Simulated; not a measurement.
# Hg4Pt as a strained film

The calculation used DFT PBE, scalar-relativistic, plane waves, PAW. Run with 420 eV cutoff, 6×6×6 k-mesh, Gaussian smearing of 0.10 eV, no spin polarisation.

The relaxed crystal:

```
Hg Pt
1.0
     6.36774    0.00000    0.00000
     0.00000    6.36774    0.00000
     0.00000    0.00000    6.36774
Hg Pt
8 2
Direct
  0.25000 0.25000 0.25000
  0.75000 0.25000 0.25000
  0.25000 0.25000 0.75000
  0.25000 0.75000 0.25000
  0.75000 0.75000 0.75000
  0.25000 0.75000 0.75000
  0.75000 0.75000 0.25000
  0.75000 0.25000 0.75000
  0.00000 0.00000 0.00000
  0.50000 0.50000 0.50000
```

The a-b plane is strained alike in both directions, as on a substrate, while c and the atoms relax within the symmetry that the strain leaves. Stress is positive in compression; energies are free energies at the smearing used, per atom. In a metal the modulus and the response of c depend on the k mesh and the smearing, and in simple metals such as Al they can be off by tens of per cent.

Spin–orbit coupling is left out, which can shift energies with elements as heavy as these.

| strain (%) | c (Å) | σ in plane (GPa) | ΔE (meV/atom) |
| --- | --- | --- | --- |
| -3.0 | 6.6084 | 2.38 | 10.97 |
| -2.0 | 6.5230 | 1.51 | 4.66 |
| -1.0 | 6.4386 | 0.71 | 1.06 |
| +0.0 | 6.3677 | -0.12 | 0.00 |
| +1.0 | 6.2849 | -0.78 | 1.32 |
| +2.0 | 6.2194 | -1.54 | 5.04 |
| +3.0 | 6.1612 | -2.28 | 11.15 |

Q: Get the biaxial modulus twice, from the stresses and from the energies of the innermost pair.

A: From stress: M = −Δσ/Δε = (0.71 − (-0.78)) / 0.020 = 75 GPa. Two in-plane directions each store σε/2, so the energy density is Mε²: M = (mean ΔE)/(V ε²) = 1.19 meV / (25.820 Å³ × 0.010²) × 0.16022 GPa Å³/meV = 74 GPa. The two agree.

Q: How well does Mε², with M from the stresses, predict the outermost points?

A: 10.9 meV predicted against 11.0 computed at -3.0 %; 10.9 meV predicted against 11.2 computed at +3.0 %. The departures hold terms beyond second order and the noise of the energies.

Q: How does c respond, and up to what thickness can a film with 1 % or 2 % misfit stay coherent on a thick substrate?

A: c answers with ε_c = −1.21 ε. In an isotropic solid that ratio is 2ν/(1 − ν), so ν = r/(2 + r) = 0.38. A film of thickness h stores Mε²h per area, 7.5 mJ/m² per nm at 1 %. The Matthews–Blakeslee balance for pure edge misfit dislocations, h = b/(8πf(1 + ν)) × (ln(h/b) + 1), with b taken as the in-plane vector a = 6.37 Å, solved by iteration, gives 6.0 nm at f = 1 % and 2.0 nm at 2 %. This is an isotropic estimate in which the moduli cancel; the real Burgers vector, glide system, anisotropy and slow kinetics can shift it by a factor of a few, mostly upward.

Wall times with 10 atoms in the input, where recorded: PBE single point, 16 s; PBE cell relaxation (6 runs), 1.9 to 3 min each. They ran on one thread (processor not recorded). The times give a sense of scale, and aren't a controlled comparison. The program was a development build.
